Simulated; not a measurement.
## What moves the field gradients of LiMgVO4?

Cell of run 1: a computed structure from the Materials Project (it need not be an observed phase).

```cif
data_LiMgVO4
_symmetry_space_group_name_H-M 'Cmcm'
_symmetry_Int_Tables_number 63
_cell_length_a 5.7139
_cell_length_b 8.7143
_cell_length_c 6.3233
_cell_angle_alpha 90.000
_cell_angle_beta 90.000
_cell_angle_gamma 90.000
loop_
_atom_site_label
_atom_site_type_symbol
_atom_site_symmetry_multiplicity
_atom_site_Wyckoff_symbol
_atom_site_fract_x
_atom_site_fract_y
_atom_site_fract_z
Li Li 4 c 0.5000 0.6627 0.7500
Mg Mg 4 b 0.5000 0.0000 0.5000
V V 4 c 0.5000 0.3542 0.7500
O7 O 8 f 0.5000 0.2399 0.9705
O8 O 8 g 0.7542 0.0198 0.2500
```

One atom of each set is listed; the run and its k-mesh use a cell of 14 atoms with edges of 5.21, 5.21, 6.32 Å.

Relaxed positions (PBE, cell held):

Li (0.5000, 0.6620, 0.7500)
Mg (0.5000, 0.0000, 0.5000)
V (0.5000, 0.3542, 0.7500)
O7 (0.5000, 0.2415, 0.9681)
O8 (0.7559, 0.0219, 0.2500)

All runs are DFT with the program (plane waves and PAW, scalar-relativistic unless spin–orbit coupling is named, Γ-centred meshes, Fermi–Dirac smearing where given) in this cell.

Run 1: PBE, atoms as given; 420 eV, 5×5×4 k-points, smearing 0.02 eV.
Run 2: PBE, atoms relaxed; 420 eV, 5×5×4 k-points, smearing 0.02 eV.
Run 3: r2SCAN, at the relaxed atoms; 500 eV, 5×5×4 k-points, smearing 0.02 eV.

```json
{"run": "1", "Li V_zz (η)": "-0.16 (0.20)", "Mg V_zz (η)": "-0.47 (0.53)", "V V_zz (η)": "1.27 (0.22)", "O7 V_zz (η)": "1.77 (0.09)", "O8 V_zz (η)": "2.60 (0.33)"}
{"run": "2", "Li V_zz (η)": "-0.16 (0.20)", "Mg V_zz (η)": "-0.40 (0.50)", "V V_zz (η)": "1.19 (0.11)", "O7 V_zz (η)": "1.56 (0.19)", "O8 V_zz (η)": "2.43 (0.35)"}
{"run": "3", "Li V_zz (η)": "?", "Mg V_zz (η)": "?", "V V_zz (η)": "?", "O7 V_zz (η)": "?", "O8 V_zz (η)": "?"}
```

V_zz in 10²¹ V/m².

**Question.** Estimate the row of run 3.

**Answer.** Li: -0.16 (0.14); Mg: -0.42 (0.41); V: 1.20 (0.13); O7: 1.90 (0.17); O8: 2.66 (0.31). It lies nearest to run 1, from whose tensors on these sites it differs by 0.15 at most (largest principal value of the difference, on O7). Taken one at a time, the functional (r2SCAN with its higher cutoff) moves the tensors on these sites by up to 0.35 (largest principal value of the change, on O7), the positions of the atoms (as given or relaxed) by 0.21 (O7).

With these PAW files V_zz is typically within 2 to 3 % of all-electron values, but misses above 10 % occur on Li. In runs 1, 3 the atoms aren't at the calculated equilibrium (largest force 0.80, 0.35 eV/Å). The cell isn't the equilibrium one in run 3 (calculated pressure -6 GPa), and the entry's cell may itself be off.

Timing: 3 timed runs behind this (inputs of 14 atoms) took 23 to 52 s of wall time each, on one thread of Arm Neoverse V1. Launch command: `dft run input.yaml --threads 1 --pin off --max-ram 2560MiB --backend cpu --events-out ev --progress --plain --runs-dir out`. The hosts were shared with other jobs. The program was a development build.
